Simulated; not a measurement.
## How much do the gradients of RbAlH8N4 depend on the method?

Cell: a computed structure from the Materials Project (it need not be an observed phase), atoms as given.

Space group P4/n:1 (No. 85); a = 7.2469, c = 5.2668 Å.

| site | Wyckoff | site symmetry | x | y | z |
| --- | --- | --- | --- | --- | --- |
| Rb | 2c | 4.. | 0.0000 | 0.5000 | 0.2301 |
| Al | 2a | -4.. | 0.5000 | 0.5000 | 0.0000 |
| H5 | 8g | 1 | 0.8183 | 0.9649 | 0.3991 |
| H13 | 8g | 1 | 0.7151 | 0.8276 | 0.1961 |
| N | 8g | 1 | 0.8309 | 0.9031 | 0.2269 |

One atom of each set is listed.

First run. Level of theory: DFT, PBE, plane waves and PAW, scalar-relativistic, 420 eV cutoff, Γ-centred 4×4×5 k-points, Fermi–Dirac smearing 0.02 eV.

```csv
site,V_zz (10²¹ V/m²),η
Rb,5.56,0.00
Al,-0.87,0.00
H5,3.78,0.13
H13,3.76,0.12
N,-6.72,0.72
```

Second run. The same atoms and settings, except that the functional is r2SCAN and the cutoff is 500 eV.

Question: What does the second run give?

Answer: 

```json
{"site": "Rb", "V_zz": "5.75", "η": "0.00", "change of V_zz": "+0.19"}
{"site": "Al", "V_zz": "-0.86", "η": "0.00", "change of V_zz": "+0.01"}
{"site": "H5", "V_zz": "3.74", "η": "0.14", "change of V_zz": "-0.04"}
{"site": "H13", "V_zz": "3.72", "η": "0.12", "change of V_zz": "-0.04"}
{"site": "N", "V_zz": "-7.01", "η": "0.73", "change of V_zz": "-0.29"}
```

The largest change of V_zz is on N, from -6.72 to -7.01. In per cent, |V_zz| changes by +3 on Rb, -1 on Al, -1 on H, +4 on N (all sites that start above 0.5).

Without spin–orbit coupling (the program notes it for Rb) the gradients can shift by some per cent, and by up to a factor of two, as the program warns.
For the second run: With these PAW files V_zz is typically within 2 to 3 % of all-electron values, but misses above 10 % occur on Al.

Time and hardware: of two timed runs behind this (inputs of 28 atoms), the shorter took 30 s of wall time and the longer 69 s, on one thread of Intel Xeon Platinum 8259CL (Skylake/Cascade Lake). Launch command: `dft run input.yaml --threads 1 --pin off --max-ram 2560MiB --backend cpu --events-out ev --progress --plain --runs-dir out`. The hosts were shared with other jobs. The program was a development build.
